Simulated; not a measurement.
**MgSe: pressure against volume**

MgSe, F-43m, a = 5.995 Å. This isn't the usual stable structure of the compound. The program: PBE, PAW, 420 eV, Γ-centred 8×8×8 mesh on 2 atoms, Gaussian smearing 0.02 eV; no spin polarisation. Symmetry fixes shape and atoms, so the cell is only scaled; pressure is positive in compression.

| V (Å³/atom) | P (GPa) |
| --- | --- |
| 23.701 | 7.47 |
| 24.509 | ? |
| 25.317 | 3.16 |
| 26.125 | 1.46 |
| 26.933 | 0.00 |
| 27.740 | -1.25 |
| 28.548 | -2.32 |
| 29.626 | -3.52 |

Task: Take V0 = 26.933 Å³/atom, fit the third-order Birch–Murnaghan form to the other rows, and predict the missing pressure.

Result: With the Eulerian strain f = ½[(V0/V)^(2/3) − 1] and y = P/[3f(1 + 2f)^(5/2)], the form is the line y = B0 + 1.5 B0 (B0′ − 4) f. Rows (f, y): 0.04448, 45.2; 0.02106, 45.1; 0.01026, 45.1; -0.00974, 44.9; -0.01904, 44.8; -0.03078, 44.7. Means f = 0.002707, y = 44.967; Σ(Δf)² = 0.003888, ΣΔfΔy = 0.02659; the slope is their ratio. y = 44.95 + 6.838 f GPa, so B0 = 45.0 GPa and B0′ = 4 + 2 × (6.838)/(3 × 44.95) = 4.10. At V = 24.509, f = 0.03245, y = 45.17 and P = 5.15 GPa. The run gave 5.15 GPa, the same to the digits shown.

Wall times with 2 atoms in the input, where recorded: PBE single point (7 runs), 1.4 to 2 s each on one thread of Intel Xeon Platinum 8488C (Sapphire Rapids); PBE cell relaxation, 19 s on one thread of Arm Neoverse N1. Each time covers all that its run computed. The hosts were shared, so the times are rough. The program was a development build.
